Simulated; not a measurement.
**TaF3: the effect of functional**

Crystal: TaF3.

```
CELL_PARAMETERS angstrom
3.87502 0.00000 0.00000
0.00000 3.87502 0.00000
0.00000 0.00000 3.87502
ATOMIC_POSITIONS crystal
Ta 0.00000 0.00000 0.00000
F 0.00000 0.00000 0.50000
F 0.00000 0.50000 0.00000
F 0.50000 0.00000 0.00000
```

The cell isn't the ideal one: volume scaled by 0.98.

Alike in all runs:

| Item | Value |
| --- | --- |
| Program | unnamed code |
| Task | single point |
| Potentials or basis | all-electron LAPW, scalar-relativistic |
| Basis error allowed | 0.002 eV/atom |
| k mesh | 7 × 7 × 7 |
| Occupations | fermi-dirac, width 0.05 eV |
| Spin | no spin polarisation |

```tsv
functional	cutoff	pressure (GPa)
LDA	474 eV (chosen from the basis error)	19.6
PBEsol	475 eV (chosen from the basis error)	24.7
r2SCAN	475 eV (chosen from the basis error)	?
```

**Question.** What does the run with functional r2SCAN give?

**Answer.** Pressure 26.6 GPa.

Wall-clock times with 4 atoms in the input: LDA single point, 12 s; r2SCAN single point, 16 s; PBEsol single point, 18 s. They ran on 2 threads of Arm Neoverse V2. Each time covers all that its run computed. The hosts were shared, so the times are rough. The program was a development build.
